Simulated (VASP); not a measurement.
# MgZnO2 (P3m1) in VASP: reference runs

How does MgZnO2 come out in PBE? The cell is run as given and disturbed, and energy against volume gives the equilibrium volume and stiffness.

Program: VASP 6.6.1. These are calculated values, not measurements. Logs are shortened: lines on timing, memory, paths and dates and some standing lists are left out, and cuts for length are marked.

## (1) The crystal as given

Symmetry: P3m1, No. 156, trigonal system. Conventional cell: a = 3.306 Å, b = 3.306 Å, c = 5.209 Å, α = 90.00°, β = 90.00°, γ = 120.00°. Zn (site symmetry 3m) is surrounded by 4 O at 2.01 Å. Around Mg (site symmetry 3m) lie 4 O at 1.99 to 2.01 Å. Around O (site symmetry 3m) lie 3 Mg at 1.99 Å and 1 Zn at 2.01 Å. Around O (site symmetry 3m) lie 3 Zn at 2.01 Å and 1 Mg at 2.01 Å.

The cell comes from a database or a generator and needn't be the stable form of this composition.

## (2) Single point, PBE

Input file INCAR:

```
SYSTEM = MgZnO2
PREC     = Accurate       ! precision mode
ENCUT    = 520            ! plane-wave cutoff, eV
EDIFF    = 1E-7           ! SCF threshold, eV
ISMEAR   = -1             ! smearing method
SIGMA    = 0.05           ! smearing width, eV
LREAL    = .FALSE.        ! projectors in reciprocal space
LASPH    = .TRUE.         ! aspherical terms in the spheres
NELM     = 100            ! most SCF steps
ALGO     = Normal         ! electronic algorithm
ISIF     = 2              ! what is computed and relaxed
LWAVE    = .FALSE.        ! write WAVECAR
LCHARG   = .FALSE.        ! write CHGCAR
GGA      = PE             ! functional
NBANDS   = 21             ! bands
```

Input file KPOINTS:

```
regular mesh
0
G
  9 9 5
  0 0 0
```

Input file POSCAR:

```
MgZnO2
1.0
    3.3057012125      0.0000000000      0.0000000000
   -1.6528506062      2.8628212273      0.0000000000
    0.0000000000      0.0000000000      5.2091000000
Zn Mg O
1 1 2
Direct
    0.6666666667      0.3333333333      0.0031840000
    0.3333333333      0.6666666667      0.4967400000
    0.6666666667      0.3333333333      0.3893440000
    0.3333333333      0.6666666667      0.8827320000
```

Potentials or basis: VASP PAW PBE potentials, release 64 (Zn, Mg, O).

The run is started by

```sh
> cat potpaw_PBE.64/Zn/POTCAR potpaw_PBE.64/Mg/POTCAR potpaw_PBE.64/O/POTCAR > POTCAR
> mpirun -np 1 vasp_std > vasp.out
```

OUTCAR:

```text
SYSTEM = MgZnO2
   PREC = Accurate
   ENCUT = 520
   EDIFF = 1E-7
   ISMEAR = -1
   LREAL = .FALSE.
   LASPH = .TRUE.
   NELM = 100
   ISIF = 2
   GGA = PE

 ion  position               nearest neighbor table
   1  0.667  0.333  0.003-   4 2.01   4 2.01   4 2.01   3 2.01   2 3.20   2 3.20   2 3.20   2 3.26
                             2 3.26   2 3.26
   2  0.333  0.667  0.497-   3 1.99   3 1.99   3 1.99   4 2.01   1 3.20   1 3.20   1 3.20   1 3.26
                             1 3.26   1 3.26
   3  0.667  0.333  0.389-   2 1.99   2 1.99   2 1.99   1 2.01
   4  0.333  0.667  0.883-   1 2.01   1 2.01   1 2.01   2 2.01

  LATTYP: Found a hexagonal cell.
 ALAT       =     3.3057012125
 C/A-ratio  =     1.5757927487

  Lattice vectors:

 A1 = (   3.3057012125,   0.0000000000,   0.0000000000)
 A2 = (  -1.6528506062,   2.8628212273,   0.0000000000)
 A3 = (   0.0000000000,   0.0000000000,   5.2091000000)

Analysis of symmetry for initial positions (statically):
=====================================================================
 Subroutine PRICEL returns:
 Original cell was already a primitive cell.

 Routine SETGRP: Setting up the symmetry group for a
 hexagonal supercell.

 Subroutine GETGRP returns: Found  6 space group operations
 (whereof  6 operations were pure point group operations)
 out of a pool of 24 trial point group operations.

The static configuration has the point symmetry C_3v.

Analysis of symmetry for dynamics (positions and initial velocities):
=====================================================================
 Subroutine PRICEL returns:
 Original cell was already a primitive cell.

 Routine SETGRP: Setting up the symmetry group for a
 hexagonal supercell.

 Subroutine GETGRP returns: Found  6 space group operations
 (whereof  6 operations were pure point group operations)
 out of a pool of 24 trial point group operations.

The dynamic configuration has the point symmetry C_3v.

 Subroutine INISYM returns: Found  6 space group operations
 (whereof  6 operations are pure point group operations),
 and found     1 'primitive' translations

----------------------------------------------------------------------------------------

                                     Primitive cell

  volume of cell :      49.2970

  direct lattice vectors                    reciprocal lattice vectors
     3.305701212  0.000000000  0.000000000     0.302507679  0.174652890  0.000000000
    -1.652850606  2.862821227  0.000000000     0.000000000  0.349305779  0.000000000
     0.000000000  0.000000000  5.209100000     0.000000000  0.000000000  0.191971742

  length of vectors
     3.305701212  3.305701212  5.209100000     0.349305779  0.349305779  0.191971742

  position of ions in fractional coordinates (direct lattice)
     0.666666667  0.333333333  0.003184000
     0.333333333  0.666666667  0.496740000
     0.666666667  0.333333333  0.389344000
     0.333333333  0.666666667  0.882732000

  ion indices of the primitive-cell ions
   primitive index   ion index
                 1           1
                 2           2
                 3           3
                 4           4

----------------------------------------------------------------------------------------

 KPOINTS: regular mesh

Automatic generation of k-mesh.
 Grid dimensions read from file:
 generate k-points for:    9    9    5

 Generating k-lattice:

  Cartesian coordinates                     Fractional coordinates (reciprocal lattice)
     0.033611964  0.019405877  0.000000000     0.111111111 -0.000000000  0.000000000
     0.000000000  0.038811753  0.000000000     0.000000000  0.111111111  0.000000000
     0.000000000  0.000000000  0.038394348     0.000000000  0.000000000  0.200000000

  Length of vectors
     0.038811753  0.038811753  0.038394348

  Shift w.r.t. Gamma in fractional coordinates (k-lattice)
     0.000000000  0.000000000  0.000000000

 Subroutine IBZKPT returns following result:
 ===========================================

 Found     50 irreducible k-points:

 Following reciprocal coordinates:
            Coordinates               Weight
  0.000000  0.000000  0.000000      1.000000
  0.111111  0.000000  0.000000      6.000000
  0.222222  0.000000  0.000000      6.000000
  0.333333  0.000000  0.000000      6.000000
  0.444444  0.000000  0.000000      6.000000
  0.111111  0.111111  0.000000      6.000000
[... 16 lines left out ...]
  0.222222  0.111111  0.200000     12.000000
 -0.111111  0.333333  0.200000     12.000000
 [... further k-points ...]
   k-points           NKPTS =     50   k-points in BZ     NKDIM =     50   number of bands    NBANDS=     21
   number of dos      NEDOS =    301   number of ions     NIONS =      4
   total plane-waves  NPLWV =  31360
   dimension x,y,z NGX =    28 NGY =   28 NGZ =   40
   dimension x,y,z NGXF=    56 NGYF=   56 NGZF=   80
   ions per type =               1   1   2
   NGX,Y,Z   is equivalent  to a cutoff of  14.08, 14.08, 12.77 a.u.
   NGXF,Y,Z  is equivalent  to a cutoff of  28.16, 28.16, 25.53 a.u.
 SYSTEM =  MgZnO2
   PREC   = accura    normal or accurate (medium, high low for compatibility)
   ISTART =      0    job   : 0-new  1-cont  2-samecut
   ICHARG =      2    charge: 1-file 2-atom 10-const
   ISPIN  =      1    spin polarized calculation?
   LNONCOLLINEAR =      F non collinear calculations
   LSORBIT =      F    spin-orbit coupling
   LASPH  =      T    aspherical Exc in radial PAW
   ENCUT  =  520.0 eV  38.22 Ry    6.18 a.u.   6.15  6.15  9.69*2*pi/ulx,y,z
   NELM   =    100;   NELMIN=  2; NELMDL= -5     # of ELM steps
   EDIFF  = 0.1E-06   stopping-criterion for ELM
   LREAL  =      F    real-space projection
   EDIFFG = 0.1E-05   stopping-criterion for IOM
   NSW    =      0    number of steps for IOM
   IBRION =     -1    ionic relax: 0-MD 1-quasi-New 2-CG
   NFREE  =      0    steps in history (QN), initial steepest desc. (CG)
   ISIF   =      2    stress and relaxation
   ISYM   =      2    0-nonsym 1-usesym 2-fastsym
   POTIM  = 0.5000    time-step for ionic-motion
   TEBEG  =    0.0;   TEEND  =   0.0 temperature during run
   PSTRESS=    0.0 pullay stress
   NELECT =      26.0000    total number of electrons
   NUPDOWN=      -1.0000    fix difference up-down
   EMIN   =  10.00;   EMAX   =-10.00  energy-range for DOS
   EFERMI =   0.00;   METHOD = LEGACY
   ISMEAR =    -1;   SIGMA  =   0.05  broadening in eV -4-tet -1-fermi 0-gaus
   EFERMI_NEDOS =   21; number of points for ismear=-14 and -15
   IALGO  =     38    algorithm
   IMIX   =      4    mixing-type and parameters
     AMIX     =   0.40;   BMIX     =  1.00
     AMIX_MAG =   1.60;   BMIX_MAG =  1.00
  volume/ion in A,a.u.               =      12.32        83.17
  Fermi-wavevector in a.u.,A,eV,Ry     =   1.322693  2.499528 23.803626  1.749517
  Thomas-Fermi vector in A             =   2.452356
   LORBIT       =      0    0 simple, 1 ext, 2 COOP (PROOUT), +10 PAW based schemes
   GGA     = PE    functional components
   LHFCALC =     F    Hartree Fock is set to
   AEXX    =    0.0000 exact exchange contribution
   IVDW    =     0    specifies the selected vdW correction
   LEPSILON=     F    determine dielectric tensor
   LRPA    =     F    only Hartree local field effects (RPA)
 non-spin polarized calculation
  energy-cutoff  :      520.00
  volume of cell :       49.30
 maximum number of plane-waves:      1351
 NGX is ok and might be reduce to    28
   NGX = 13   NGY = 13   NGZ = 19

 number of electron      26.0000002 magnetization

 Free energy of the ion-electron system (eV)
  ---------------------------------------------------
  ext. energy  EPLUGINS =         0.00000000
  ---------------------------------------------------
  free energy    TOTEN  =       -20.72318827 eV

  energy without entropy =      -20.72318826  energy(sigma->0) =      -20.72318826

 E-fermi :   1.9511     XC(G=0): -10.1359

 val. band max:        1.0454163251   @ k =   0.0000   0.0000   0.0000
 cond. band min:       2.7507510299   @ k =   0.0000   0.0000   0.0000
 fundamental gap:      1.7053347048
 Fermi energy:         1.9511235210

 k-point     1 :       0.0000    0.0000    0.0000
  band No.  band energies     occupation
      1     -16.1006      2.00000
      2     -15.3342      2.00000
      3      -4.0086      2.00000
      4      -4.0086      2.00000
      5      -3.6546      2.00000
      6      -3.1425      2.00000
[... 13 lines left out ...]
     20      15.9243      0.00000
     21      16.3790      0.00000

 k-point     2 :       0.1111    0.0000    0.0000
  band No.  band energies     occupation
      1     -16.0411      2.00000
      2     -15.3091      2.00000
      3      -4.0386      2.00000
      4      -3.9618      2.00000
      5      -3.6071      2.00000
      6      -3.1892      2.00000
[... 13 lines left out ...]
     20      16.0949      0.00000
     21      16.4220      0.00000

 k-point     3 :       0.2222    0.0000    0.0000
  band No.  band energies     occupation
      1     -15.8840      2.00000
      2     -15.2483      2.00000
      3      -4.0907      2.00000
      4      -3.8406      2.00000
      5      -3.5168      2.00000
      6      -3.2221      2.00000
[... 13 lines left out ...]
     20      14.8562      0.00000
     21      15.9809      0.00000
[... 457 lines left out ...]
 k-point    23 :       0.2222    0.1111    0.2000
  band No.  band energies     occupation
      1     -15.7214      2.00000
      2     -15.2395      2.00000
      3      -4.0781      2.00000
      4      -3.8112      2.00000
      5      -3.5680      2.00000
      6      -3.3019      2.00000
[... 13 lines left out ...]
     20      14.4839      0.00000
     21      15.8659      0.00000

 k-point    24 :      -0.1111    0.3333    0.2000
  band No.  band energies     occupation
      1     -15.7216      2.00000
      2     -15.2393      2.00000
      3      -4.0666      2.00000
      4      -3.8235      2.00000
      5      -3.5999      2.00000
      6      -3.2925      2.00000
[... 13 lines left out ...]
     20      14.5488      0.00000
     21      16.0854      0.00000

 [... further k-points ...]

------------------------ aborting loop because EDIFF is reached ----------------------------------------

  FORCE on cell =-STRESS in cart. coord.  units (eV):
  Direction    XX          YY          ZZ          XY          YZ          ZX
  --------------------------------------------------------------------------------------
  -------------------------------------------------------------------------------------
  Total       -0.1438801     -0.1438801     -0.1436116     -0.0000000      0.0000000     -0.0000000
  in kB       -4.6761756     -4.6761756     -4.6674496     -0.0000000      0.0000000     -0.0000000
  external PRESSURE =      -4.6732669 kB  Pullay stress =       0.0000000 kB

 VOLUME and BASIS-vectors are now :
 -----------------------------------------------------------------------------
  energy-cutoff  :      520.00
  volume of cell :       49.30
      direct lattice vectors                 reciprocal lattice vectors
     3.305701212  0.000000000  0.000000000     0.302507679  0.174652890  0.000000000
    -1.652850606  2.862821227  0.000000000     0.000000000  0.349305779  0.000000000
     0.000000000  0.000000000  5.209100000     0.000000000  0.000000000  0.191971742

 POSITION                                       TOTAL-FORCE (eV/Angst)
 -----------------------------------------------------------------------------------
      1.65285      0.95427      0.01659        -0.000000     -0.000000      0.026824
     -0.00000      1.90855      2.58757        -0.000000      0.000000      0.000980
      1.65285      0.95427      2.02813        -0.000000      0.000000      0.041438
     -0.00000      1.90855      4.59824         0.000000      0.000000     -0.069242
 -----------------------------------------------------------------------------------
    total drift:                               -0.000002      0.000002      0.001280

  FREE ENERGIE OF THE ION-ELECTRON SYSTEM (eV)
  ---------------------------------------------------
  free  energy   TOTEN  =       -20.7231882653 eV

  energy  without entropy=      -20.7231882642  energy(sigma->0) =      -20.72318826
```

It took 36 s on 1 thread of Intel Xeon Platinum 8559C (Emerald Rapids), shared host; peak memory 0.21 GiB.

What came out:

```
Free energy            : -20.7232 eV
Pressure               : -0.5 GPa
Largest force          : 0.069 eV/Å
Band gap on the k mesh : 1.71 eV, direct
```

Forces on the atoms (eV/Å):
```
Zn   0.000  0.000  0.027
Mg   0.000  0.000  0.001
O    0.000  0.000  0.041
O    0.000  0.000 -0.069
```

Levels at points of the mesh, in eV from the valence-band top:
```csv
k point,band 10,band 11,band 12,band 13,band 14,band 15,band 16,band 17
"(0.00, 0.00, 0.00)",-1.22,-0.20,0.00,0.00,1.71,6.65,8.80,13.12
```

Expect the measured gap to be larger: semilocal functionals such as PBE lack the derivative discontinuity.

## (3) Single point, PBE (atoms moved at random, drawn with an rms of 0.05 Å)

Input file INCAR:

```
  PREC = Accurate
  ENCUT = 520
  EDIFF = 1E-7
  ISMEAR = -1
  SIGMA = 0.05
  LREAL = False
  LASPH = True
  NELM = 80
  ALGO = Normal
  ISIF = 2
  LWAVE = False
  LCHARG = True
  GGA = PE
  LELF = True
  LVHAR = True
  NBANDS = 21
```

Input file KPOINTS:

```
Automatic mesh
0
Gamma
  9 9 5
```

Input file POSCAR:

```
MgZnO2
1.0
    3.3057012125      0.0000000000      0.0000000000
   -1.6528506062      2.8628212273      0.0000000000
    0.0000000000      0.0000000000      5.2091000000
Zn Mg O
1 1 2
Direct
    0.6518940000      0.3412780000      0.0072000000
    0.3145600000      0.6656630000      0.4896610000
    0.6523060000      0.3201810000      0.3885500000
    0.3292140000      0.6541290000      0.8821530000
```

Potentials or basis: VASP PAW PBE potentials, release 64 (Zn, Mg, O).

The run is started by

```sh
> cat potpaw_PBE.64/Zn/POTCAR potpaw_PBE.64/Mg/POTCAR potpaw_PBE.64/O/POTCAR > POTCAR
> mpirun -np 1 vasp_std > vasp.out
```

Run time: 2.1 min. Hardware: 1 thread of Intel Xeon Platinum 8559C (Emerald Rapids), shared host; peak memory 0.35 GiB.

The run converged. Its results:

```
Free energy            : -20.6717 eV
Pressure               : 0.1 GPa
Largest force          : 0.714 eV/Å
Band gap on the k mesh : 1.64 eV, direct
```

Forces on the atoms (eV/Å):
```
Zn   0.511 -0.376 -0.316
Mg   0.315 -0.330  0.475
O   -0.254  0.329  0.045
O   -0.572  0.377 -0.204
```

Stress tensor (GPa, compression positive):
```
 0.45 -0.68  1.45
-0.68  0.09 -1.16
 1.45 -1.16 -0.35
```

Levels at points of the mesh, in eV from the valence-band top:
| k point | band 11 | band 12 | band 13 | band 14 | band 15 | band 16 |
| --- | --- | --- | --- | --- | --- | --- |
| (0.00, 0.00, 0.00) | -0.24 | -0.06 | 0.00 | 1.64 | 6.52 | 8.72 |

## (4) Equation of state, PBE, 11.58 Å³/atom (volume scaled by 0.94)

Input file INCAR:

```
SYSTEM = MgZnO2
  PREC = Accurate
  ENCUT = 520
  EDIFF = 1E-7
  ISMEAR = -1
  SIGMA = 0.05
  LREAL = .False.
  LASPH = .True.
  NELM = 60
  ALGO = Normal
  ISIF = 2
  LWAVE = .False.
  LCHARG = .False.
  GGA = PE
  NBANDS = 21
```

Input file KPOINTS:

```
regular mesh
0
Gamma
  9 9 5
  0 0 0
```

Input file POSCAR:

```
MgZnO2
1.0
    3.2382189873      0.0000000000      0.0000000000
   -1.6191094936      2.8043799060      0.0000000000
    0.0000000000      0.0000000000      5.1027619989
Zn Mg O
1 1 2
Direct
    0.6666666667      0.3333333333      0.0031840000
    0.3333333333      0.6666666667      0.4967400000
    0.6666666667      0.3333333333      0.3893440000
    0.3333333333      0.6666666667      0.8827320000
```

The run is started by

```sh
> cat potpaw_PBE.64/Zn/POTCAR potpaw_PBE.64/Mg/POTCAR potpaw_PBE.64/O/POTCAR > POTCAR
> mpirun -np 1 vasp_std > vasp.out
```

It took 26 s on 1 thread of Intel Xeon Platinum 8559C (Emerald Rapids), shared host; peak memory 0.19 GiB.

It converged, with:

- Free energy: -20.6540 eV
- Pressure: 8.1 GPa
- Largest force: 0.131 eV/Å
- Band gap on the k mesh: 1.85 eV, direct

## (5) Equation of state, PBE, 11.83 Å³/atom (volume scaled by 0.96)

Input file INCAR:

```
  ALGO = Normal
  EDIFF = 1E-7
  ENCUT = 520
  GGA = PE
  ISIF = 2
  ISMEAR = -1
  LASPH = T
  LCHARG = F
  LREAL = F
  LWAVE = F
  NBANDS = 21
  NELM = 80
  PREC = Accurate
  SIGMA = 0.05
```

Input file KPOINTS:

```
k-points
0
Gamma
  9 9 5
```

Input file POSCAR:

```
MgZnO2
1.0
    3.2610240978      0.0000000000      0.0000000000
   -1.6305120488      2.8241297110      0.0000000000
    0.0000000000      0.0000000000      5.1386981266
Zn Mg O
1 1 2
Direct
    0.6666666667      0.3333333333      0.0031840000
    0.3333333333      0.6666666667      0.4967400000
    0.6666666667      0.3333333333      0.3893440000
    0.3333333333      0.6666666667      0.8827320000
```

The run is started by

```sh
> cat potpaw_PBE.64/Zn/POTCAR potpaw_PBE.64/Mg/POTCAR potpaw_PBE.64/O/POTCAR > POTCAR
> mpirun -np 1 vasp_std > vasp.out
```

It took 23 s on 1 thread of Intel Xeon Platinum 8559C (Emerald Rapids), shared host; peak memory 0.19 GiB.

It converged, with:

| Property | Result |
| --- | --- |
| Free energy | -20.6950 eV |
| Pressure | 4.9 GPa |
| Largest force | 0.099 eV/Å |
| Band gap on the k mesh | 1.80 eV, direct |

## (6) Equation of state, PBE, 12.08 Å³/atom (volume scaled by 0.98)

INCAR, as its differences from that of step 5:

```diff
@@ -11,3 +11,3 @@
   NBANDS = 21
-  NELM = 80
+  NELM = 100
   PREC = Accurate
```

KPOINTS is that of step 5.

Input file POSCAR:

```
MgZnO2
1.0
    3.2835146298      0.0000000000      0.0000000000
   -1.6417573149      2.8436070831      0.0000000000
    0.0000000000      0.0000000000      5.1741385439
Zn Mg O
1 1 2
Direct
    0.6666666667      0.3333333333      0.0031840000
    0.3333333333      0.6666666667      0.4967400000
    0.6666666667      0.3333333333      0.3893440000
    0.3333333333      0.6666666667      0.8827320000
```

Potentials or basis: VASP PAW PBE potentials, release 64 (Zn, Mg, O).

The run is started by

```sh
> cat potpaw_PBE.64/Zn/POTCAR potpaw_PBE.64/Mg/POTCAR potpaw_PBE.64/O/POTCAR > POTCAR
> mpirun -np 1 vasp_std > vasp.out
```

Run time: 24 s. Hardware: 1 thread of Intel Xeon Platinum 8559C (Emerald Rapids), shared host; peak memory 0.19 GiB.

The run converged. Its results:

```
Free energy            : -20.7174 eV
Pressure               : 2.1 GPa
Largest force          : 0.083 eV/Å
Band gap on the k mesh : 1.75 eV, direct
```

## (7) Equation of state, PBE, 12.57 Å³/atom (volume scaled by 1.02)

Input file INCAR:

```
  PREC = Accurate
  ENCUT = 520
  EDIFF = 1E-7
  ISMEAR = -1
  SIGMA = 0.05
  LREAL = False
  LASPH = True
  NELM = 80
  ALGO = Normal
  ISIF = 2
  LWAVE = False
  LCHARG = False
  GGA = PE
  NBANDS = 21
```

Input file KPOINTS:

```
Automatic mesh
0
Gamma
  9 9 5
```

Input file POSCAR:

```
MgZnO2
1.0
    3.3275939115      0.0000000000      0.0000000000
   -1.6637969557      2.8817808608      0.0000000000
    0.0000000000      0.0000000000      5.2435983564
Zn Mg O
1 1 2
Direct
    0.6666666667      0.3333333333      0.0031840000
    0.3333333333      0.6666666667      0.4967400000
    0.6666666667      0.3333333333      0.3893440000
    0.3333333333      0.6666666667      0.8827320000
```

The run is started by

```sh
> cat potpaw_PBE.64/Zn/POTCAR potpaw_PBE.64/Mg/POTCAR potpaw_PBE.64/O/POTCAR > POTCAR
> mpirun -np 1 vasp_std > vasp.out
```

Run time: 35 s. Hardware: 1 thread of Intel Xeon Platinum 8559C (Emerald Rapids), shared host; peak memory 0.21 GiB.

The run converged. Its results:

```yaml
Free_energy: -20.7140 eV
Pressure: -2.8 GPa
Largest_force: 0.057 eV/Å
Band_gap_on_the_k_mesh: 1.66 eV, direct
```

(Part 1 of 2 ends here.)
